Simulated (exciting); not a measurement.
# SiC (Moissanite 3C) (F-43m) in exciting: reference runs

How does SiC (Moissanite 3C) come out in PBE? The cell is run as given.

Program: exciting sodium. These are calculated values, not measurements. Logs are shortened: lines on timing, memory, paths and dates and some standing lists are left out, and cuts for length are marked.

**What was measured.**

“Insight into the structural, elastic and electronic properties of a new orthorhombic 6O-SiC polytype”, 2020, pmc:7200658 quotes, for a bulk crystal of SiC: band gap 2.4 eV (indirect).

The results are compared with them further down.

## 1. The structure

Symmetry: F-43m, No. 216, cubic system. Conventional cell: a = 4.358 Å, b = 4.358 Å, c = 4.358 Å, α = 90.00°, β = 90.00°, γ = 90.00°. Si (site symmetry -43m) has 4 C at 1.89 Å as nearest neighbours. C (site symmetry -43m) is surrounded by 4 Si at 1.89 Å.

## 2. Single point, PBE

File input.xml:

```xml
<input>
  <title>SiC</title>
  <structure speciespath="./" tshift="false">
    <crystal scale="1">
      <basevect>0.000000000000 4.117713225560 4.117713225560</basevect>
      <basevect>4.117713225560 0.000000000000 4.117713225560</basevect>
      <basevect>4.117713225560 4.117713225560 0.000000000000</basevect>
    </crystal>
    <species speciesfile="Si.xml" rmt="1.96">
      <atom coord="0.000000000000 0.000000000000 0.000000000000"/>
    </species>
    <species speciesfile="C.xml" rmt="1.42">
      <atom coord="0.750000000000 0.750000000000 0.750000000000"/>
    </species>
  </structure>
  <groundstate do="fromscratch" ngridk="10 10 10" rgkmax="7.5" gmaxvr="14" lmaxapw="10" lmaxmat="10" lmaxvr="8" xctype="GGA_PBE" stype="Fermi Dirac" swidth="0.00183747" nempty="10" ValenceRelativity="iora*" epsengy="1e-05" epspot="1e-05" maxscl="60" tforce="true" outputlevel="normal"/>
</input>
```

Potentials or basis: all-electron LAPW+lo, shipped species files, valence relativity iora*.

Started as:

```sh
$ OMP_NUM_THREADS=1 exciting_smp
```

INFO.OUT:

```text
================================================================================
EXCITING SODIUM started
[... 10 lines left out ...]

 Lattice vectors (cartesian) :
      0.0000000000      4.1177132256      4.1177132256
      4.1177132256      0.0000000000      4.1177132256
      4.1177132256      4.1177132256      0.0000000000

 Reciprocal lattice vectors (cartesian) :
     -0.7629459560      0.7629459560      0.7629459560
      0.7629459560     -0.7629459560      0.7629459560
      0.7629459560      0.7629459560     -0.7629459560

 Unit cell volume                           :     139.6362855010
 Brillouin zone volume                      :       1.7764022622

 Species :    1 (Si)
     parameters loaded from                 :    Si.xml
     name                                   :    silicon
     nuclear charge                         :     -14.00000000
     electronic charge                      :      14.00000000
     atomic mass                            :   51196.73454000
     muffin-tin radius                      :       1.96000000
     # of radial points in muffin-tin       :     300

     atomic positions (lattice) :
       1 :   0.00000000  0.00000000  0.00000000

 Species :    2 (C)
     parameters loaded from                 :    C.xml
     name                                   :    carbon
     nuclear charge                         :      -6.00000000
     electronic charge                      :       6.00000000
     atomic mass                            :   21894.16673000
     muffin-tin radius                      :       1.42000000
     # of radial points in muffin-tin       :     250

     atomic positions (lattice) :
       1 :   0.75000000  0.75000000  0.75000000

 Total number of atoms per unit cell        :       2

 Spin treatment                             :    spin-unpolarised

 Number of Bravais lattice symmetries       :      48
 Number of crystal symmetries               :      24

 k-point grid                               :      10   10   10
 Total number of k-points                   :      73
 k-point set is reduced with crystal symmetries

 R^MT_min * |G+k|_max (rgkmax)              :       7.50000000
 Species with R^MT_min                      :       2 (C)
 Maximum |G+k| for APW functions            :       5.28169014
 Maximum |G| for potential and density      :      14.00000000

 G-vector grid sizes                        :      27    27    27
 Total number of G-vectors                  :    6423

 Maximum angular momentum used for
     APW functions                          :      10
     computing H and O matrix elements      :      10
     potential and density                  :       8
     inner part of muffin-tin               :       2

 Total nuclear charge                       :     -20.00000000
 Total electronic charge                    :      20.00000000
 Total core charge                          :      12.00000000
 Total valence charge                       :       8.00000000

 Number of empty states                     :      10
 Total number of valence states             :      15

 Maximum Hamiltonian size                   :     368
 Maximum number of plane-waves              :     360
 Total number of local-orbitals             :       8

 Exchange-correlation type                  :      20
     Perdew-Burke-Ernzerhof, Phys. Rev. Lett. 77, 3865 (1996)
     Generalised gradient approximation (GGA)

 Smearing scheme                            :    Fermi-Dirac
 Smearing width                             :       0.00183747

 Using multisecant Broyden potential mixing
[... 16 lines left out ...]
+ SCF iteration number :    1                                                  +
++++++++++++++++++++++++++++++++++++++++++++++++++++++++++++++++++++++++++++++++
 Total energy                               :      -329.07343951
 _______________________________________________________________
 Fermi energy                               :         0.28827821
 Kinetic energy                             :       328.45345150
 Coulomb energy                             :      -631.00402331
 Exchange energy                            :       -25.76103951
 Correlation energy                         :        -0.76182819

 DOS at Fermi energy (states/Ha/cell)       :         0.00000000

 Electron charges :
     core                                   :        12.00000000
     core leakage                           :         0.00483069
     valence                                :         8.00000000
     interstitial                           :         3.66516557
     charge in muffin-tin spheres :
                  atom     1    Si          :        11.55805004
                  atom     2     C          :         4.77678439
     total charge in muffin-tins            :        16.33483443
     total charge                           :        20.00000000

 Estimated fundamental gap                  :         0.13585723
        valence-band maximum at    1      0.0000  0.0000  0.0000
     conduction-band minimum at   41      0.5000  0.5000  0.0000

++++++++++++++++++++++++++++++++++++++++++++++++++++++++++++++++++++++++++++++++
+ SCF iteration number :    2                                                  +
++++++++++++++++++++++++++++++++++++++++++++++++++++++++++++++++++++++++++++++++
 Total energy                               :      -328.71088390
 _______________________________________________________________
 Fermi energy                               :         0.31160107
 Kinetic energy                             :       328.63845802
 Coulomb energy                             :      -630.91308604
 Exchange energy                            :       -25.66789278
 Correlation energy                         :        -0.76836310

 DOS at Fermi energy (states/Ha/cell)       :         0.00000000

 Electron charges :
     core                                   :        12.00000000
     core leakage                           :         0.00471369
     valence                                :         8.00000000
     interstitial                           :         3.79431550
     charge in muffin-tin spheres :
                  atom     1    Si          :        11.71964849
                  atom     2     C          :         4.48603601
     total charge in muffin-tins            :        16.20568450
     total charge                           :        20.00000000
[... 369 lines left out ...]
++++++++++++++++++++++++++++++++++++++++++++++++++++++++++++++++++++++++++++++++
+ SCF iteration number :   14                                                  +
++++++++++++++++++++++++++++++++++++++++++++++++++++++++++++++++++++++++++++++++
 Total energy                               :      -328.15449502
 _______________________________________________________________
 Fermi energy                               :         0.32748570
 Kinetic energy                             :       328.84083619
 Coulomb energy                             :      -630.62809138
 Exchange energy                            :       -25.59347349
 Correlation energy                         :        -0.77376634

 DOS at Fermi energy (states/Ha/cell)       :         0.00001303

 Electron charges :
     core                                   :        12.00000000
     core leakage                           :         0.00471297
     valence                                :         8.00000000
     interstitial                           :         3.89952178
     charge in muffin-tin spheres :
                  atom     1    Si          :        11.81707210
                  atom     2     C          :         4.28340613
     total charge in muffin-tins            :        16.10047822
     total charge                           :        20.00000000

 Estimated fundamental gap                  :         0.04991515
        valence-band maximum at    1      0.0000  0.0000  0.0000
     conduction-band minimum at   41      0.5000  0.5000  0.0000

 RMS change in effective potential (target) :  0.122876E-06  ( 0.100000E-04)
 Absolute change in total energy   (target) :  0.293910E-06  ( 0.100000E-04)
 Charge distance                   (target) :  0.142553E-08  ( 0.100000E-04)
 Abs. change in max-nonIBS-force   (target) :   0.00000      ( 0.500000E-04)

++++++++++++++++++++++++++++++++++++++++++++++++++++++++++++++++++++++++++++++++
| Convergency criteria checked for the last 2 iterations                       +
| Convergence targets achieved. Performing final SCF iteration                 +
++++++++++++++++++++++++++++++++++++++++++++++++++++++++++++++++++++++++++++++++
 Total energy                               :      -328.15449504
 _______________________________________________________________
 Fermi energy                               :         0.32748570
 Kinetic energy                             :       328.84083617
 Coulomb energy                             :      -630.62809139
 Exchange energy                            :       -25.59347349
 Correlation energy                         :        -0.77376634

 DOS at Fermi energy (states/Ha/cell)       :         0.00001303

 Electron charges :
     core                                   :        12.00000000
     core leakage                           :         0.00471297
     valence                                :         8.00000000
     interstitial                           :         3.89952178
     charge in muffin-tin spheres :
                  atom     1    Si          :        11.81707211
                  atom     2     C          :         4.28340611
     total charge in muffin-tins            :        16.10047822
     total charge                           :        20.00000000

 Estimated fundamental gap                  :         0.04991515
        valence-band maximum at    1      0.0000  0.0000  0.0000
     conduction-band minimum at   41      0.5000  0.5000  0.0000

++++++++++++++++++++++++++++++++++++++++++++++++++++++++++++++++++++++++++++++++
+ Self-consistent loop stopped                                                 +
++++++++++++++++++++++++++++++++++++++++++++++++++++++++++++++++++++++++++++++++
 STATE.OUT is written

--------------------------------------------------------------------------------
- Writing atomic positions and forces                                          -
--------------------------------------------------------------------------------

 Atomic positions (lattice) :
 atom     1  Si  :     0.00000000    0.00000000    0.00000000
 atom     2   C  :     0.75000000    0.75000000    0.75000000

 Total atomic forces including IBS (cartesian) :
 atom     1  Si  :     0.00000000    0.00000000    0.00000000
 atom     2   C  :    -0.00000000   -0.00000000   -0.00000000

 Atomic force components including IBS (cartesian) :
 atom     1  Si  :    -0.00000000    0.00000000    0.00000000   HF force
                 :     0.00000000   -0.00000000    0.00000000   core correction
                 :     0.00000000    0.00000000    0.00000000   IBS correction
 atom     2   C  :     0.00000000   -0.00000000    0.00000000   HF force
                 :     0.00000000    0.00000000   -0.00000000   core correction
                 :    -0.00000000   -0.00000000   -0.00000000   IBS correction

********************************************************************************
* Groundstate module stopped                                                   *
********************************************************************************

================================================================================
| EXCITING SODIUM stopped                                                      =
================================================================================
```

It took 2.6 min on 1 thread of Arm Neoverse V2, shared host; peak memory 0.12 GiB.

What came out:

* Free energy: -8929.5387 eV
* Band gap on the k mesh: 1.36 eV, indirect (least direct gap 4.55 eV)
* All electrons inside the program's atomic spheres: Si 11.82; C 4.28 (radii Si 1.96, C 1.42 bohr)

Levels at points of the mesh, in eV from the valence-band top:
```tsv
k point	band 1	band 2	band 3	band 4	band 5	band 6	band 7	band 8	band 9
(0.00, 0.00, 0.00)	-15.40	0.00	0.00	0.00	6.22	7.30	7.30	7.30	14.51
(0.50, 0.00, 0.00)	-11.84	-8.54	-1.05	-1.05	5.43	7.22	7.22	10.05	16.20
(0.50, 0.50, 0.00)	-10.39	-7.80	-3.19	-3.19	1.36	4.32	14.02	14.02	14.78
```

## 3. How close it comes

Step 2. A measured gap of SiC is 2.4 eV (indirect; quoted in “Insight into the structural, elastic and electronic properties of a new orthorhombic 6O-SiC polytype”, 2020, pmc:7200658); the calculated 1.36 eV misses it by -1.04 eV. The value is that of PBE on a finite k mesh, which can miss the band edges, without temperature or zero-point motion. Semilocal functionals fall short of measured gaps as a rule.
